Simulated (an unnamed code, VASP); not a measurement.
## MoP: VASP beside the unnamed code

```xyz
2
Lattice="3.2230 0.0000 0.0000 -1.6115 2.7912 0.0000 0.0000 0.0000 3.1910" Properties=species:S:1:pos:R:3 pbc="T T T"
Mo    0.0000    0.0000    0.0000
P     0.0000    1.8608    1.5955
```

Alike in both runs: task relaxation of cell and atoms; functional PBEsol0; k mesh 5 × 5 × 4; occupations fermi-dirac, width 0.05 eV; no spin polarisation.

|  | VASP | unnamed code |
| --- | --- | --- |
| version | VASP 6.6.1 | unnamed code |
| potentials or method | VASP PAW PBE potentials, release 64 (Mo_sv, P) | unnamed-code PAW |
| plane-wave cutoff (eV) | 600 | 420 |
| valence electrons in the cell | 19 | 19 |

```csv
,VASP,unnamed code,unnamed code less VASP
"gap on the k mesh at the Fermi level, each at its own relaxed structure (eV)",none,none,-
relaxed volume (Å³/atom),13.78,13.80,+0.017
relaxed cell length with the largest relative difference (Å),3.189,3.196,+0.0067
energy change over the relaxation (meV/atom),-20,-19,+0.4
```

A gap of «none» marks a metal or a gap that the smearing closes.

Caveats: the k mesh is coarse (spacing up to 0.49 Å⁻¹), so the values aren't converged, least of all with exact exchange; the PAW data sets were made with another functional, which shifts forces and pressure a little (VASP); the plane-wave basis is chosen anew once the cell has moved, so the energies of steps on either side of that aren't comparable (unnamed code); the PAW data sets come from PBE, with cores solved anew for the run's functional, which leaves a small shift of forces and pressure (unnamed code).

Time and hardware:

|  | VASP | unnamed code |
| --- | --- | --- |
| wall time | not given | 147 s |
| run on | 1 core | 2 threads |
| processor | Intel Xeon Platinum 8259CL (Skylake/Cascade Lake) | Intel Xeon at 2.5 GHz (Skylake/Cascade Lake) |
| launch command | `mpirun -np 1 vasp_std > vasp.out` | `dft run input.yaml --threads 2 --pin off --max-ram 5632MiB --backend cpu --events-out ev --progress --plain --runs-dir out` |

Each run was timed once on a host shared with other jobs, which can slow it. The unnamed code's time covers its whole relaxation, of 6 steps. The unnamed code was a development build. These times show the scale of the cost.
